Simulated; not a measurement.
# LuN: the effect of exact exchange

Crystal: LuN.

```xyz
2
Lattice="0.0000 2.3830 2.3830 2.3830 0.0000 2.3830 2.3830 2.3830 0.0000" Properties=species:S:1:pos:R:3 pbc="T T T"
Lu    0.0000    0.0000    0.0000
N     2.3830    2.3830    2.3830
```

Alike in all runs:

```yaml
Program: an electronic-structure code
Task: single point
Functional: HSE06 form with a typed share of exact exchange
Potentials_or_basis: built-in PAW
Cutoff: "420 eV (not typed: the program's choice for these potentials)"
k_mesh: 5 × 5 × 5
Occupations: fermi-dirac, width 0.05 eV
Spin: no spin polarisation
```

```tsv
exact exchange	gap on the mesh (eV)	pressure (GPa)
0.05	0.30	0.0
0.1	0.51	-0.1
0.15	0.73	-0.3
0.2	0.94	-0.5
0.25	?	?
0.3	1.39	-1.0
0.4	1.85	-1.5
0.5	2.32	-2.1
```

Q: What does the run with exact exchange 0.25 give?

A: gap on the mesh 1.16 eV; pressure -0.7 GPa.

Worked out: A straight line through the other rows of the gap on the mesh, of slope 4.49 eV per unit of exact exchange, gives 1.18 eV, against the run's 1.16. A parabola through the other rows of the pressure, of slope -4.56 GPa per unit of exact exchange there, gives -0.7 GPa, against the run's -0.7.

Caveats: all runs use coarse meshes; odd divisions of the mesh miss points on the zone boundary, where band edges often lie, so the gap on the mesh can be too wide; spin-orbit coupling is left out, which moves the levels of the heavy elements; the PAW data sets come from PBE, with cores solved anew for the run's functional, which leaves a small shift of forces and pressure; the thresholds are loose for stress.

A k mesh can miss the band edges.

Cost: 8 timed runs behind this (inputs of 2 atoms) took 9.4 to 12 s of wall time each (median 10 s), on 2 threads of Arm Neoverse V2. Launch command: `dft run input.yaml --threads 2 --pin off --max-ram 5632MiB --backend cpu --events-out ev --progress --plain --runs-dir out`. The hosts were shared, so the times are rough. The program was a development build.
